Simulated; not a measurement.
The system is LaCoO3.

```
La Co O
1.0
     3.82000    0.00000    0.00000
     0.00000    3.82000    0.00000
     0.00000    0.00000    3.82000
La Co O
1 1 3
Cartesian
  0.0000 0.0000 0.0000
  1.9100 1.9100 1.9100
  1.9100 0.0000 1.9100
  0.0000 1.9100 1.9100
  1.9100 1.9100 0.0000
```

Measurements of this composition are mostly on another form, of space group No. 167.

- Program: an electronic-structure code
- Task: single point
- Functional: PBE
- Potentials or basis: built-in PAW
- Cutoff: 420 eV (not typed: the program's choice for these potentials)
- k mesh: 7 × 7 × 7
- Occupations: fermi-dirac, width 0.05 eV
- Spin: collinear spin, ferromagnetic start
- Starting moments: [0.0, 2.0, 0.0, 0.0, 0.0] μB

On this cell: pressure 1.4 GPa; largest force zero by symmetry; net moment 1.24 μB per cell; site moments La +0.00; Co +1.08; O +0.02 μB; band gap on the k mesh none (metal or under the smearing width).

The same run follows on a disturbed copy (atoms moved at random, drawn with an rms of 0.05 Å):

```xyz
5
Lattice="3.8200 0.0000 0.0000 0.0000 3.8200 0.0000 0.0000 0.0000 3.8200" Properties=species:S:1:pos:R:3 pbc="T T T"
La   -0.0236   -0.0084   -0.0371
Co    1.9162    1.9057    1.8818
O     1.9076    0.0018    1.9575
O    -0.0038    1.8339    1.9179
O     1.9017    1.9055   -0.0303
```

What does the disturbed cell give?

The energy (extrapolated to zero smearing) moves by +3.8 meV/atom; pressure 1.6 GPa; largest force 0.358 eV/Å; net moment 1.22 μB per cell; site moments La +0.00; Co +1.07; O +0.02, +0.03 μB; band gap on the k mesh none (metal or under the smearing width).

Forces on the atoms (eV/Å):
```
La   0.089  0.030  0.006
Co  -0.189  0.016  0.009
O    0.006 -0.297 -0.199
O    0.076  0.176 -0.147
O    0.018  0.076  0.331
```

Stress tensor (GPa, compression positive):
```
 1.54  0.00  0.08
 0.00  1.65 -0.09
 0.08 -0.09  1.56
```

Caveats: a cell with one magnetic atom can't hold antiferromagnetic order, which such compounds often take; semilocal functionals often make such compounds metallic where correlation or magnetic order opens a gap, which also shifts bond lengths.

Cost: of two timed runs behind this (PBE single point; inputs of 5 atoms), the shorter took 10 s of wall time and the longer 1.9 min, on 2 threads of Arm Neoverse V2. Launch command: `dft run input.yaml --threads 2 --pin off --max-ram 5120MiB --backend cpu --events-out ev --progress --plain --runs-dir out`. The hosts were shared, and the program was a development build.
